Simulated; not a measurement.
Space group Pm-3m (No. 221). a = 3.335 Å, b = 3.335 Å, c = 3.335 Å, α = 90.00°, β = 90.00°, γ = 90.00°
```
atom site symmetry x y z
  Hf    1a m-3m  0.0000  0.0000  0.0000
  Pt    1b m-3m  0.5000  0.5000  0.5000
```

Equation of state of this HfPt structure (not necessarily the ground state), with shape and atoms relaxed at each volume where symmetry leaves them free. It has no gap at any of these volumes. Computed with an electronic-structure code, DFT PBE, scalar-relativistic, plane waves, PAW.

Cutoff 420 eV; k points 12×12×12 on the computed 2-atom cell (Γ-centred); Gaussian smearing, width 0.10 eV; no spin polarisation.

```json
{"V (Å³/atom)": "16.316", "E − E(largest V) (meV/atom)": "99.41", "P (GPa)": "30.03"}
{"V (Å³/atom)": "16.872", "E − E(largest V) (meV/atom)": "11.81", "P (GPa)": "20.59"}
{"V (Å³/atom)": "17.428", "E − E(largest V) (meV/atom)": "-45.46", "P (GPa)": "12.57"}
{"V (Å³/atom)": "17.984", "E − E(largest V) (meV/atom)": "-77.01", "P (GPa)": "5.78"}
{"V (Å³/atom)": "18.540", "E − E(largest V) (meV/atom)": "-86.74", "P (GPa)": "0.00"}
{"V (Å³/atom)": "19.097", "E − E(largest V) (meV/atom)": "-77.90", "P (GPa)": "-4.92"}
{"V (Å³/atom)": "19.653", "E − E(largest V) (meV/atom)": "-53.27", "P (GPa)": "-9.09"}
{"V (Å³/atom)": "20.394", "E − E(largest V) (meV/atom)": "0.00", "P (GPa)": "-13.70"}
```

Fit a third-order Birch–Murnaghan equation to E(V).

V0 = 18.54 Å³/atom, B0 = 178 GPa, B0' = 4.4.

Spin-orbit coupling is left out, which matters for the bands of heavy elements.

Wall time of the runs with 2 atoms in the input, where recorded: PBE single point (7 runs), 3.9 to 4.5 s each on one thread (processor not recorded); PBE cell relaxation, 9.7 s on 2 threads of Arm Neoverse V1. Launch command of the longest: `dft run input.yaml --threads 2 --pin off --max-ram 5120MiB --backend cpu --events-out ev --progress --plain --runs-dir out`. Each time covers all that its run computed. Some hosts were shared with other jobs. The program was a development build.
